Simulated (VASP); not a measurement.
Write the native input for VASP 6.6.1 that does the following.

- Task: single point
- Functional: PBE
- Potentials or basis: VASP PAW PBE potentials, release 64 (Co, Mg, O)
- Cutoff: 520 eV
- k mesh: 9 × 9 × 6
- Occupations: fermi-dirac, width 0.05 eV
- Spin: collinear spin, ferromagnetic start
- Starting moments: [2.0, 2.0, 0.0, 0.0, 0.0, 0.0, 0.0] μB
- Further INCAR settings: ALGO = Normal; EDIFF = 1e-07; NBANDS = 35

The structure of MgCo2O4 lies in POSCAR:

```
MgCo2O4
1.0
    5.3939198641     -1.5154566377      0.0000000000
    5.3939198641      1.5154566377      0.0000000000
   -2.0461448384      0.0000000000      4.5218037190
Co Mg O
2 1 4
Direct
    0.2265940000      0.1899170000      0.2139060000
    0.7851650000      0.7859560000      0.7946350000
    0.4901220000      0.5075710000      0.4976060000
    0.1342370000      0.1315800000      0.4694260000
    0.6284410000      0.6399300000      0.9362690000
    0.3699820000      0.3577610000      0.0619860000
    0.8702580000      0.8604620000      0.5228880000
```

The cell comes from a database or a generator and needn't be the stable form of this composition.

The cell isn't the ideal one: atoms moved at random, drawn with an rms of 0.05 Å.

The input as run:

INCAR

```
SYSTEM = MgCo2O4
  PREC = Accurate
  ENCUT = 520
  EDIFF = 1E-7
  ISMEAR = -1
  SIGMA = 0.05
  LREAL = .False.
  LASPH = .True.
  NELM = 120
  ALGO = Normal
  ISIF = 2
  LWAVE = .False.
  LCHARG = .True.
  ISPIN = 2
  MAGMOM = 2 2 0 0 0 0 0
  LORBIT = 11
  LMAXMIX = 4
  GGA = PE
  LELF = .True.
  LVHAR = .True.
  NBANDS = 35
```

KPOINTS

```
regular mesh
0
Gamma
  9 9 6
  0 0 0
```

Potentials or basis: VASP PAW PBE potentials, release 64 (Co, Mg, O).

Run with:

```sh
$ cat potpaw_PBE.64/Co/POTCAR potpaw_PBE.64/Mg/POTCAR potpaw_PBE.64/O/POTCAR > POTCAR
$ mpirun -np 1 vasp_std > vasp.out
```

It gave:

```json
{
 "Pressure": "-4.1 GPa",
 "Largest force": "1.616 eV/Å",
 "Band gap on the k mesh": "none (metal or under the smearing width)",
 "Net moment": "5.62 μB per cell",
 "Site moments": "Co +2.63, +1.88; Mg +0.02; O +0.24, +0.25, +0.18, +0.19 μB",
 "Valence electrons inside the program's atomic spheres": "Co 7.97, 7.94; Mg 0.36; O 5.00, 4.97, 4.96"
}
```

Caveat: semilocal functionals often make such compounds metallic where correlation or magnetic order opens a gap, which also shifts bond lengths.

It took 43 min on 1 thread of AMD EPYC 9R45 (Zen 5), with other jobs on the host, peak memory 0.95 GiB.
